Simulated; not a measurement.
## ScCu: do energies and stresses tell the same story?

Theory: DFT PBE, scalar-relativistic, plane waves, PAW.

Cutoff 420 eV; k points 14×14×14 on the computed 2-atom cell (Γ-centred); Gaussian smearing, width 0.10 eV; no spin polarisation.

Relaxed cell: Pm-3m, a = 3.259 Å, b = 3.259 Å, c = 3.259 Å, α = 90.00°, β = 90.00°, γ = 90.00°, 2 atoms in the primitive cell. Whether it is the stable form of this composition wasn't checked.

Energies at zero smearing and pressures from the stress tensor, at volumes with shape and atoms relaxed:
```csv
V (Å³/atom),E − E(first) (meV/atom),P (GPa)
15.226,0.00,14.84
15.745,-40.45,10.21
16.264,-67.01,6.26
16.783,-81.68,2.88
17.302,-86.22,0.00
17.821,-82.09,-2.47
18.340,-70.56,-4.57
19.032,-45.52,-6.91
```

Q: Check P = −dE/dV between neighbouring volumes, and get the bulk modulus from the pressures alone.

A: With 1 eV/Å³ = 160.2 GPa:
| middle V (Å³/atom) | −ΔE/ΔV (GPa) | mean P (GPa) |
| --- | --- | --- |
| 15.485 | 12.487 | 12.528 |
| 16.004 | 8.196 | 8.237 |
| 16.523 | 4.531 | 4.572 |
| 17.042 | 1.399 | 1.441 |
| 17.561 | -1.275 | -1.233 |
| 18.080 | -3.559 | -3.518 |
| 18.686 | -5.796 | -5.738 |

The two differ by 0.06 GPa at most. The mean of two end pressures misses the average over a step by about ΔV² P″/12, up to 0.06 GPa here; with that taken off 0.02 GPa remains. Around V = 17.302 Å³/atom, the two neighbours give B = −V ΔP/ΔV = 17.302 × 5.35 / 1.038 = 89.1 GPa, against B0 = 88.9 GPa from the Birch–Murnaghan fit of the energies.

Wall times with 2 atoms in the input, where recorded: PBE single point (8 runs), 4.2 to 22 s each; PBE cell relaxation, 23 s. They ran on one thread of Arm Neoverse V1. Launch command: `dft run input.yaml --threads 1 --pin off --max-ram 2560MiB --backend cpu --events-out ev --progress --plain --runs-dir out`. The times give a sense of scale, and aren't a controlled comparison. The hosts were shared with other jobs. The program was a development build.
